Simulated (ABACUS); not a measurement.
LiAg:

```
CELL_PARAMETERS angstrom
3.16800 0.00000 0.00000
0.00000 3.16800 0.00000
0.00000 0.00000 3.16800
ATOMIC_POSITIONS crystal
Ag 0.50000 0.50000 0.50000
Li 0.00000 0.00000 0.00000
```

- Program: ABACUS 3.10.1
- Task: single point
- Functional: PBE
- Potentials or basis: PseudoDojo NC SR 0.4.1 PBE standard
- Cutoff: 1116 eV
- Density cutoff: 4463 eV
- Basis: plane waves
- k mesh: 8 × 8 × 8
- Occupations: fermi-dirac, width 0.05 eV
- Spin: no spin polarisation

On this cell: pressure 0.3 GPa; largest force zero by symmetry; band gap on the k mesh none (metal or under the smearing width).

The same run follows on a disturbed copy (atoms moved at random, drawn with an rms of 0.05 Å):

```xyz
2
Lattice="3.1680 0.0000 0.0000 0.0000 3.1680 0.0000 0.0000 0.0000 3.1680" Properties=species:S:1:pos:R:3 pbc="T T T"
Ag    1.5426    1.5921    1.5563
Li    0.0593    0.0257    0.0669
```

**Question.** What does the disturbed cell give?

**Answer.** The energy (extrapolated to zero smearing) moves by +11.6 meV/atom; pressure 0.5 GPa; largest force 0.336 eV/Å; band gap on the k mesh none (metal or under the smearing width).

Forces on the atoms (eV/Å):
```
Ag   0.243  0.043  0.229
Li  -0.243 -0.043 -0.229
```

Stress tensor (GPa, compression positive):
```
0.45 0.05 0.26
0.05 0.66 0.05
0.26 0.05 0.48
```

Of two timed runs behind this (PBE single point; inputs of 2 atoms), the shorter took 4.8 s of wall time and the longer 21 s, on 4 MPI ranks of Intel Xeon 6975P-C (Granite Rapids). Launch command: `OMP_NUM_THREADS=1 mpirun -np 4 abacus > log`. The hosts were shared with other jobs, which can slow a run.
